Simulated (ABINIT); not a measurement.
The system is HfS2.

```xyz
3
Lattice="3.6397 0.0000 0.0000 -1.8198 3.1520 0.0000 0.0000 0.0000 6.0556" Properties=species:S:1:pos:R:3 pbc="T T T"
Hf    0.0000    0.0000    0.0000
S     0.0000    2.1014    1.4294
S     1.8198    1.0507    4.6262
```

The cell is a database's computed one.

Base run:

| Property | Result |
| --- | --- |
| Program | ABINIT 10.8.3 (patched build) |
| Functional | LDA |
| Potentials or basis | PseudoDojo NC SR LDA v0.4.1 standard |
| Cutoff | 680 eV |
| k mesh | 6 × 6 × 4 |
| Occupations | fermi-dirac, width 0.05 eV |
| Spin | no spin polarisation |

Its results: band gap on the k mesh 1.07 eV, indirect (least direct gap 1.84 eV); largest force 0.311 eV/Å.

Task: The run is repeated on the same cell with these changes: functional from LDA to PBE; potentials or basis from PseudoDojo NC SR LDA v0.4.1 standard to PseudoDojo NC SR PBE v0.4.1 standard. What comes out?

Result: Band gap on the k mesh 1.24 eV, indirect (least direct gap 2.00 eV); largest force 0.189 eV/Å.

Caveats: spin-orbit coupling is left out, which moves the levels of the heavy elements.

A k mesh can miss the band edges.

Wall times with 3 atoms in the input: PBE single point, 33 s on one thread of Arm Neoverse V2; LDA single point, 38 s on one thread of Arm Neoverse V1. Launch command: `abinit run.abi > log 2>&1`. Each time covers all that its run computed. The hosts were shared with other jobs, which can slow a run.
